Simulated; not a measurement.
# SrCoO3: experiment and calculation

**Experimental background.**

“Control of Oxygen Vacancy Ordering in Brownmillerite Thin Films via Ionic Liquid Gating”, 2022, pmc:9047007 quotes, for a bulk crystal of SrCoO3: lattice constant a 3.836 Å.

The results are compared with them further down.

Theory: DFT PBE, scalar-relativistic, plane waves, PAW.

Cutoff 420 eV; k points 10×10×10 on the computed 5-atom cell (Γ-centred); Gaussian smearing, width 0.10 eV; collinear spin from starting moments 0 1.96 0.19 0.19 0.19 μB.

Relaxed structure, symmetry kept:

```xyz
5
Lattice="3.8289 0.0000 0.0000 0.0000 3.8289 0.0000 0.0000 0.0000 3.8289" Properties=species:S:1:pos:R:3 pbc="T T T"
Sr    0.0000    0.0000    0.0000
Co    1.9144    1.9144    1.9144
O     1.9144    1.9144    0.0000
O     0.0000    1.9144    1.9144
O     1.9144    0.0000    1.9144
```

| Quantity | Value |
| --- | --- |
| Space group | Pm-3m (No. 221) |
| Volume per atom | 11.23 Å³ |
| Formation energy from the elements' standard states (uncorrected) | -1.694 eV/atom |
| Kohn–Sham band gap | none (metal) |
| Density of states at the Fermi level | 3.11 states/eV per cell |
| Löwdin character within 0.5 eV of the Fermi level | Co 3d 57 %, O 2p 39 % |
| Bulk modulus | 153 GPa |
| Its pressure derivative | 4.7 |
| Bader charges (e) | Sr (1 in the cell) 1.60, Co (1 in the cell) 1.56, O (3 in the cell) -1.05 |
| Total moment | 2.49 μB per cell |
| Site moments (μB; atoms counted from 1 over the whole cell) | Co (atom 2) 1.78, O (atom 3) 0.17, O (atom 4) 0.17, O (atom 5) 0.17 |

Only this magnetic start was tried.

Against the measured lattice constant a of SrCoO3, 3.836 Å (quoted in the paper above), the calculated 3.829 Å is off by -0.2 %. The calculation is for 0 K without zero-point motion. The calculated magnetic order may not be the real one, and cell, gap and energy hang on it, so these differences aren't the functional's alone.

Symmetry holds off the tilts and polar distortions that many cubic perovskites undergo.

Cost: 9 runs of about 1.9 core-minutes in all, on Intel Xeon 6975P-C (Granite Rapids) (shared hosts).